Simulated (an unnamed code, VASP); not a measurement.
Two plane-wave programs on TaC

The input run.py:

```python
from ase.calculators.vasp import Vasp
from ase.dft.bandgap import bandgap
from ase.io import read

atoms = read('POSCAR')
calc = Vasp(
    directory='calc',
    xc='pbe',
    pp='PBE',
    setups={'base': 'minimal', 'Ta': '_pv', 'C': '_h'},
    prec='Accurate',
    encut=900,
    ediff=1e-06,
    ismear=-1,
    sigma=0.1,
    lreal=False,
    lasph=True,
    nelm=100,
    algo='Normal',
    isif=2,
    lwave=False,
    lcharg=False,
    ivdw=13,
    kpts=[10, 10, 10],
    gamma=True,
    nbands=14,
)
atoms.calc = calc

print('energy (eV):', atoms.get_potential_energy())
print('free energy (eV):', atoms.get_potential_energy(force_consistent=True))
print('forces (eV/A):')
print(atoms.get_forces())
print('stress (eV/A^3, Voigt):', atoms.get_stress())
print('Fermi level (eV):', calc.get_fermi_level())
gap, top, bottom = bandgap(calc)
print('band gap (eV):', gap, 'from (spin, k, band)', top, 'to', bottom)
```

The input POSCAR:

```
TaC
1.0
    0.0000000000      2.2230000000      2.2230000000
    2.2230000000      0.0000000000      2.2230000000
    2.2230000000      2.2230000000      0.0000000000
Ta C
1 1
Direct
    0.0000000000      0.0000000000      0.0000000000
    0.5000000000      0.5000000000      0.5000000000
```

The input input.yaml:

```yaml
crystal:
  lattice:
    - [0.0, 2.223, 2.223]
    - [2.223, 0.0, 2.223]
    - [2.223, 2.223, 0.0]
  atoms:
    - { symbol: Ta, position: [0.0, 0.0, 0.0] }
    - { symbol: C, position: [0.5, 0.5, 0.5] }
hamiltonian:
  xc: pbe
  pseudopotentials: { kind: paw }
  dispersion: d4
kpoints:
  mp_grid: { grid: [10, 10, 10] }
scf:
  occupations: { method: fermi_dirac, width: 0.1 }
output:
  forces: true
  stress: true
  eigenvalues: true
  write_density: true
  write_potential: true
  elf: true
  volumetric_format: npy
```

Alike in both runs: task single point; functional PBE; dispersion D4; k mesh 10 × 10 × 10; occupations fermi-dirac, width 0.1 eV; no spin polarisation.

|  | VASP | unnamed code |
| --- | --- | --- |
| version | VASP 6.6.1 | unnamed code |
| potentials or method | VASP PAW PBE potentials, release 64 (Ta_pv, C_h) | unnamed-code PAW |
| plane-wave cutoff (eV) | 900 | 420 |
| valence electrons in the cell | 15 | 17 |

```tsv
	VASP	unnamed code	unnamed code less VASP
gap on the k mesh at the Fermi level (eV)	none	none	-
dispersion energy (meV/atom)	-299.2	-299.3	-0.10
```

A gap of «none» marks a metal or a gap that the smearing closes. With one functional, cell and mesh, what is left measures potentials, basis and numerics. The two sets of potentials don't hold the same shells in valence.

 The runs have no spin-orbit coupling, so splittings on Ta are missing.

Time and hardware:

- unnamed code: 0.62 s of wall time on 2 threads of an Intel Xeon 6975P-C (Granite Rapids), started by `dft run input.yaml --threads 2 --pin off --max-ram 5632MiB --backend cpu --events-out ev --progress --plain --runs-dir out`.

Each run was timed once on a shared host, so it is rough. A time includes anything else that the run computed. The unnamed code was a development build.
